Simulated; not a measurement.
The computed numbers are results of PBE+U (U_eff = 6 eV on X's open shell), scalar-relativistic (collinear spin) in a plane-wave PAW code at 420 eV, Γ-centred 6×6×4 mesh, 0.05 eV Gaussian smearing; PAW files: the program's generated set soft_2.

A compound XMg2Sb2 has these computed properties.

| Item | Value |
| --- | --- |
| Space group | P-3m1 (No. 164) |
| Conventional cell | a = 4.736 Å, b = 4.736 Å, c = 7.766 Å, α = 90.00°, β = 90.00°, γ = 120.00° |
| Volume | 30.17 Å³/atom |
| Band gap | 0.52 eV |
| Smallest direct gap | 1.31 eV (over both spins) |
| Magnetic state | ferromagnetic (the only order tried) |
| Site spin moments | X 6.95 μB |
| Spin moment of the cell | 7.00 μB |
| Bader charges | X 1.27; Mg 1.47; Sb -2.11 e |
| f electrons (orthogonalised atomic orbitals) | X 7.00 |
| Bulk modulus (Birch–Murnaghan) | 38 GPa |
| Pressure derivative B0′ | 4.2 |
| Shear modulus (Hill) | 26 GPa |
| Young's modulus | 64 GPa |
| Poisson's ratio | 0.22 |
| Elastically stable | yes |

Sites: X on 1a, Mg on 2d, Sb on 2d.

Which element is X?
A. Gd
B. Tb
C. Pm
D. Eu

D. X is Eu, so the compound is EuMg2Sb2.

The chain of runs began from a cell as deposited in COD, expanded in volume.

No spin–orbit coupling, a notable omission for heavy elements. The run wasn't fully tested for a lower electronic state. Site moments are of spin, integrated over atomic spheres. No antiparallel order was tried.

Time and hardware: 9 of the runs behind this (inputs of 5 atoms) took 25 s to 3.2 min of wall time each (median 28 s), on 4 threads of Arm Neoverse V2. Of these: PBE+U fixed-volume relaxation (7 runs), 25 to 28 s each; PBE+U elastic-constant run, 3.2 min. This isn't a like-for-like benchmark. The hosts were shared with other jobs. The program was a development build.
